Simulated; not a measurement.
SrZn2Sb2 (P-3m1) from LDA to hybrids

All numbers come from a plane-wave code. No magnetic order and no zero-point or thermal motion.

The cell is SrZn2Sb2 (started from an entry of an open crystallographic database); cell and atoms were relaxed with r2SCAN. It is trigonal, P-3m1 (No. 164); a = 4.518 Å, c = 7.706 Å in the conventional setting, 27.25 Å³ an atom. Sr has 6 Sb at 3.35 Å; Zn has 4 Sb at 2.71–2.79 Å; Sb has 4 Zn at 2.71–2.79 Å and 3 Sr at 3.35 Å.

```xyz
5
Lattice="4.5181 0.0000 0.0000 -2.2590 3.9128 0.0000 0.0000 0.0000 7.7064" Properties=species:S:1:pos:R:3 pbc="T T T"
Sr    0.0000    0.0000    0.0000
Zn    0.0000    2.6085    4.8828
Zn    2.2590    1.3043    2.8237
Sb    0.0000    2.6085    2.0963
Sb    2.2590    1.3043    5.6101
```

Relaxed lattice by functional, symmetry kept:
```json
{"functional": "PBE", "k mesh": "6×6×4", "a (Å)": "4.569", "c (Å)": "7.723", "volume (Å³/atom)": "27.92"}
{"functional": "r2SCAN", "k mesh": "6×6×4", "a (Å)": "4.518", "c (Å)": "7.706", "volume (Å³/atom)": "27.25"}
{"functional": "PBEsol", "k mesh": "6×6×4", "a (Å)": "4.487", "c (Å)": "7.572", "volume (Å³/atom)": "26.41"}
{"functional": "LDA", "k mesh": "6×6×4", "a (Å)": "4.434", "c (Å)": "7.468", "volume (Å³/atom)": "25.43"}
```

On this one geometry the levels give:
```
  level  k mesh             gap (eV)      kind           edges  least direct gap (eV)
    LDA   6×6×4  none (overlap 0.46)         –               –                      –
    PBE   6×6×4  none (overlap 0.35)         –               –                      –
PBE+SOC   6×6×4  none (overlap 0.53)         –               –                      –
 r2SCAN   6×6×4  none (overlap 0.03)         –               –                      –
  HSE06   6×6×2                 0.34  indirect  Γ → Γ–A (0.60)                   0.34
```
All runs use a smearing of 0.02 eV.
Wave cutoffs: 420 eV, 500 eV (r2SCAN).
Points off the special ones are mesh points or PBE's searched band edges, reused at the other levels.

With HSE06 the valence top lies at Γ and the conduction bottom at Γ–A (0.60 of the way from Γ), 0.339 eV higher; the smallest vertical gap, at Γ, is 0.340 eV. Least and direct gap differ so little that the kind isn't settled. With PBE+SOC the bands overlap by 0.53 eV (counted from 1, band 64 peaks at Γ and band 65 bottoms out at A): no gap.

Direct and least gap lie within 0.04 eV at some levels, so the kind of gap isn't settled.

Only the levels marked +SOC include spin-orbit coupling.

Overlapping bands make a metal at that level, for which these meshes are coarse; small forces, stresses and energy differences are uncertain.

The meshes of the hybrids are coarse, so their gaps aren't converged to the digits shown.
